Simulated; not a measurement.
The cell comes from COD entry 1011376, which wasn't checked; take it as a given geometry. The listed cell was then made from it by scaling, straining or moving an atom.

K₂Se: DFT, LDA, PAW with the program's default frozen-core files, scalar-relativistic. What sets it apart from a plain run of this crystal: zz strain of +1 %.

Command: `dft run input.yaml --threads 1 --pin off --max-ram 4096MiB --backend cpu --events-out ev --progress --plain --runs-dir out` The run took 4.9 s on 1 thread of Arm Neoverse V1, with other jobs on the host, peak memory 0.4 GiB.

```yaml
crystal:
  lattice:
    - [0.0, 3.838, 3.87638]
    - [3.838, 0.0, 3.87638]
    - [3.838, 3.838, 0.0]
  atoms:
    - { symbol: K, position: [0.25, 0.25, 0.25] }
    - { symbol: K, position: [0.75, 0.75, 0.75] }
    - { symbol: Se, position: [0.0, 0.0, 0.0] }
kpoints:
  mp_grid: { grid: [6, 6, 6] }
scf:
  occupations: { method: fermi_dirac, width: 0.03 }
hamiltonian:
  xc: lda
  pseudopotentials: { kind: paw }
output:
  forces: true
  stress: true
  eigenvalues: true
  efg: { contact_densities: true }
```

Output:

```
Engine: dft
Pseudopotentials: kind: paw
Pseudopotential: K, paw, valence charge 9, recommended cutoff 420 eV (normal)
Pseudopotential: Se, paw, valence charge 16, recommended cutoff 420 eV (normal)
Functional definition: SPW92
  exchange = slater_x
  correlation = pw_c
Crystal: 3 atoms, lattice volume = 114.200 Å³
Basis set: ecut = 420 eV, 2229 PW (Γ)
Bands: 21, of which v1, the nominal top of the filled ones, is band 17 counted from 1 (16 counted from 0)
Symmetry: 16 space group operations
Space group: I4/mmm (ITA 139), of the structure as read, at distance tolerance 4.9e-5 Å
k-points: 30 of 216
Non-local potential: K, projectors of the file, l = 0: 3, l = 1: 2, l = 2: 2
Non-local potential: Se, projectors of the file, l = 0: 2, l = 1: 2, l = 2: 3, l = 3: 1
PAW form: soft (Blöchl's): semilocal exchange-correlation on the pseudo side does not see the compensation charge
PAW frozen core: K, regenerated for the run's functional, and the local potential with it (the file was generated under x = pbe(κ = 0.804, μ = 0.2195149727645171), c = pbe(β = 0.06672455060314922))
PAW frozen core: Se, regenerated for the run's functional, and the local potential with it (the file was generated under x = pbe(κ = 0.804, μ = 0.2195149727645171), c = pbe(β = 0.06672455060314922))
PAW one-centre angular grid: K, 110 points (default); XC on 64 Gauss nodes
PAW one-centre angular grid: Se, 590 points (default); XC on 64 Gauss nodes
Initial density: superposition of atomic densities (neutral atoms: chi_scale 0, normalization atom), corrected by the library's trained network
Initial wavefunctions: pseudopotential atomic-orbital guess
Functional: x = slater, c = lda
SCF iter   1: F=—  HF=-8379.126037 eV  |F-HF|=—  |Δ(HF+E_count)|=         —  Δρ=4.58e-3  dr2=1.35e-2  ethr=1.77e-3  ⟨swp⟩=6.4  Hψ=3197  notcnv=0
preconditioner: auto → none  [insulator: Δε(μ)=1.834 eV  Ē_g=13.594 eV  σ=0.030 eV  W_gap=1.00  n_scr=14 (ndim 8)  ℏωp=15.5 eV  f_vac=0.195  D(μ)=0.00/eV (n_scr^D=0)  ε∞_Penn≈2.3]
SCF iter   2: F=—  HF=-8379.121182 eV  |F-HF|=—  |Δ(HF+E_count)|=   4.86e-3  Δρ=2.27e-3  dr2=2.25e-3  ethr=3.96e-5  ⟨swp⟩=2.7  Hψ=1249  notcnv=0
SCF iter   3: F=—  HF=-8379.120643 eV  |F-HF|=—  |Δ(HF+E_count)|=   5.39e-4  Δρ=3.89e-4  dr2=2.86e-4  ethr=6.63e-6  ⟨swp⟩=2.0  Hψ=750  notcnv=0
SCF iter   4: F=—  HF=-8379.120555 eV  |F-HF|=—  |Δ(HF+E_count)|=   8.74e-5  Δρ=1.16e-4  dr2=2.33e-5  ethr=8.40e-7  ⟨swp⟩=2.0  Hψ=1140  notcnv=0
SCF iter   5: F=—  HF=-8379.120548 eV  |F-HF|=—  |Δ(HF+E_count)|=   7.41e-6  Δρ=2.24e-5  dr2=4.19e-7  ethr=6.86e-8  ⟨swp⟩=2.0  Hψ=750  notcnv=0
SCF iter   6: F=-8379.120548 eV  HF=-8379.120548 eV  |F-HF|=1.34e-9  |Δ(HF+E_count)|=   6.74e-8  Δρ=2.44e-6  dr2=3.81e-9  ethr=2.94e-10  ⟨swp⟩=5.2  Hψ=2595  notcnv=0
SCF 1 converged in 6 iterations: F = -8379.120548 eV  dr2 = 3.81e-9
  greatest PAW one-centre occupation: 1.000 electrons in one spin orbital (limit 2), on the Se atom at site 2 (counted from 0), in its partial waves of l = 2
SCF converged after 6 iterations
Free energy (F): -8379.120548 eV
Harris-Foulkes:  -8379.120548 eV  (|F-HF|=1.34e-9)
Internal energy: -8379.120548 eV  (E = F + TS)
E sigma→0 (E₀):  -8379.120548 eV
Fermi energy:    3.453407 eV
--- Per-component energies (eV) ---
  E_band       = -657.519112
  E_kinetic    = 626.608790
  E_local      = -4306.494808  (includes V_loc(G=0)·N_el)
  E_nonlocal   = -558.559868
  E_hartree    = 1927.043256
  E_xc         = -369.642799
  E_vxc        = -425.711982  (∫ρ·V_xc dr)
  E_paw        = -3312.294246  (= ΣΔE_a)
  E_vpaw       = 152.552412  (= ΣTr[D̂ρ^β])
  E_aug_tail   = -0.000604  (compensation charges beyond the density's cutoff)
  E_ewald      = -2388.512630
  E_core_change = 2.732362  (= ΣΔE_core)
  E_smearing   = -0.000000  (= −TS)
  E_closure    = -0.000000  (closes the sum)
  Σ components = -8379.120548   (vs F -8379.120548, Δ=0.00e0)
--- Forces (eV/Å), atoms counted from 1 ---
  atom   1  K     -0.00000000     0.00000000     0.00000000
  atom   2  K      0.00000000     0.00000000     0.00000000
  atom   3  Se    -0.00000000     0.00000000    -0.00000000
  max |Σ_I F_I| component: 3.16e-30 eV/Å
--- Stress (GPa, compression-positive) ---
       -1.546452       0.000000       0.000000
        0.000000      -1.546452      -0.000000
        0.000000       0.000000      -1.757733
  P = ⅓ Tr σ = -1.6169 GPa (-16.169 kbar)
--- PAW observables at the nuclei: V_zz in 10²¹ V/m², potentials from the cell's mean, atoms counted from 1 ---
  atom   1  K  V_zz =    -0.115493   η = 0.0000   by run symmetry: allowed
            electrostatic potential = -2062.203351 V   contact ρ = 34518.106052 e/Å³
  atom   2  K  V_zz =    -0.115493   η = 0.0000   by run symmetry: allowed
            electrostatic potential = -2062.203351 V   contact ρ = 34518.106052 e/Å³
  atom   3  Se V_zz =    +0.118465   η = 0.0000   by run symmetry: allowed
            electrostatic potential = -4706.361774 V   contact ρ = 261617.902256 e/Å³
--- Band table (eV; the first three rows and the last of 30) ---
  k-point 0: bands = ["-42.6311", "-42.6311", "-42.6306", "-42.6297", "-42.6291", "-26.5650", "-26.5089", "-10.3448", "-10.3448", "-10.3261", "-10.1583", "-10.1534", "-10.1534", "-7.6451", "2.3054", "2.3168", "2.3168", "4.3224", "7.5831", "7.6200", "9.4941"]
  k-point 1: bands = ["-42.6311", "-42.6311", "-42.6306", "-42.6297", "-42.6291", "-26.5611", "-26.5125", "-10.3381", "-10.3334", "-10.3180", "-10.1899", "-10.1697", "-10.1676", "-7.6010", "2.0812", "2.3338", "2.3435", "4.9020", "7.5940", "7.6325", "8.9509"]
  k-point 2: bands = ["-42.6311", "-42.6311", "-42.6306", "-42.6297", "-42.6291", "-26.5505", "-26.5225", "-10.3331", "-10.3013", "-10.2922", "-10.2480", "-10.2053", "-10.2047", "-7.5178", "1.8279", "2.3826", "2.3967", "5.9258", "7.6856", "7.7302", "7.8326"]
  k-point 29: bands = ["-42.6311", "-42.6311", "-42.6306", "-42.6297", "-42.6291", "-26.5468", "-26.5253", "-10.4974", "-10.3890", "-10.3890", "-10.1269", "-10.1269", "-10.1043", "-7.4366", "1.6409", "2.4558", "2.4558", "5.6203", "7.1928", "8.6256", "8.6707"]
```
